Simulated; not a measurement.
TiAu:

```
CELL_PARAMETERS angstrom
3.25400 0.00000 0.00000
0.00000 3.25400 0.00000
0.00000 0.00000 3.25400
ATOMIC_POSITIONS crystal
Au 0.00000 0.00000 0.00000
Ti 0.50000 0.50000 0.50000
```

Measurements of this composition are mostly on another form, of space group No. 51.

| Item | Value |
| --- | --- |
| Program | unnamed code |
| Task | relaxation of cell and atoms |
| Functional | PBEsol |
| Potentials or basis | all-electron LAPW, scalar-relativistic |
| Basis error allowed | 0.001 eV/atom |
| k mesh | 8 × 8 × 8 |
| Occupations | fermi-dirac, width 0.05 eV |
| Spin | no spin polarisation |

At the start: volume 17.23 Å³/atom.

Where does the relaxation end?

Over 4 steps the energy falls by 9.3 meV/atom and the volume is 16.65 Å³/atom (-3.3 %); space group Pm-3m (No. 221, to 0.05 Å).

The path:
```tsv
step	energy change (eV)	largest force (eV/Å)	volume (Å³)
1	0.0000	0.0000	34.46
2	-0.0183	0.0000	33.42
3	-0.0185	0.0000	33.31
4	-0.0185	0.0000	33.31
```

Final structure:
```
CELL_PARAMETERS angstrom
3.21742 0.00000 0.00000
0.00000 3.21742 0.00000
0.00000 0.00000 3.21742
ATOMIC_POSITIONS crystal
Au 0.00000 0.00000 0.00000
Ti 0.50000 0.50000 0.50000
```

Run time: the PBEsol cell relaxation behind this (2 atoms in its input) took 35 s (wall time) on one thread of AMD EPYC 7R43 (Zen 3), with a peak memory of 0.38 GiB. Launch command: `dft run input.yaml --threads 1 --pin off --max-ram 3072MiB --backend cpu --events-out ev --progress --plain --runs-dir out`. The host was shared, so the time is rough. The program was a development build.
